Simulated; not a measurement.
Relaxing SrTl

The calculation used an electronic-structure code, DFT r2SCAN, scalar-relativistic, plane waves, PAW. Run with 500 eV cutoff, 12×12×12 k-mesh, Gaussian smearing of 0.10 eV, no spin polarisation.

What was changed: relaxed at 40 GPa.

Spin–orbit coupling is left out, which can shift energies with elements as heavy as these.

Other phases may be more stable at this pressure.

Command:

```bash
dft run input.yaml --threads 1 --pin off --max-ram 2560MiB --backend cpu --events-out ev --progress --plain --runs-dir out
```

Input:

```yaml
crystal:
  lattice:
    - [3.5583339041, 0.0, 0.0]
    - [0.0, 3.5583339041, 0.0]
    - [0.0, 0.0, 3.5583339041]
  atoms:
    - { symbol: Sr, position: [0.0, 0.0, 0.0] }
    - { symbol: Tl, position: [0.5, 0.5, 0.5] }
basis:
  ecutwfc: 500
kpoints:
  mp_grid: { grid: [12, 12, 12] }
hamiltonian:
  xc: r2scan
scf:
  occupations: { method: gaussian, width: 0.1 }
output:
  forces: true
  stress: true
  eigenvalues: true
relax:
  adjacent_minimum: "off"
  f_tol: 0.008
  max_steps: 50
  cell: { stress_tol: 0.08, p_target: 40.0 }
```

F is the free energy. Steps run on the plane waves of an earlier cell, but the last one, and at times one on the way, on a freshly chosen basis, so a repeated geometry can differ a little in energy. The relaxation lowers the enthalpy F + PV at the target pressure, so F itself can rise.

At step 2 F + PV rises: a step can overshoot before the optimiser corrects it.

Steps:

| step | F − F(1) (eV) | largest force component (eV/Å) | V (Å³/atom) | P (GPa) |
| --- | --- | --- | --- | --- |
| 1 | 0.0000 | 0.000 | 22.527 | 30.17 |
| 2 | 1.6747 | 0.000 | 19.391 | 58.38 |
| 3 | 0.5156 | 0.000 | 21.325 | 38.94 |
| 4 | 0.5827 | 0.000 | 21.189 | 40.07 |
| 5 | 0.5829 | 0.000 | 21.189 | 40.07 |

Relaxed structure:

```
CELL_PARAMETERS angstrom
3.48645 0.00000 0.00000
0.00000 3.48645 0.00000
0.00000 0.00000 3.48645
ATOMIC_POSITIONS crystal
Sr 0.00000 0.00000 0.00000
Tl 0.50000 0.50000 0.50000
```

It takes space group Pm-3m (No. 221, cubic). Conventional cell: a = 3.486 Å, b = 3.486 Å, c = 3.486 Å, α = 90.00°, β = 90.00°, γ = 90.00°. Sr (site symmetry m-3m) is surrounded by 8 Tl at 3.02 Å. Around Tl (site symmetry m-3m) lie 8 Sr at 3.02 Å.

The run converged. Time: 46 s on 1 thread of Arm Neoverse V1, with other jobs on the host, peak memory 0.45 GiB.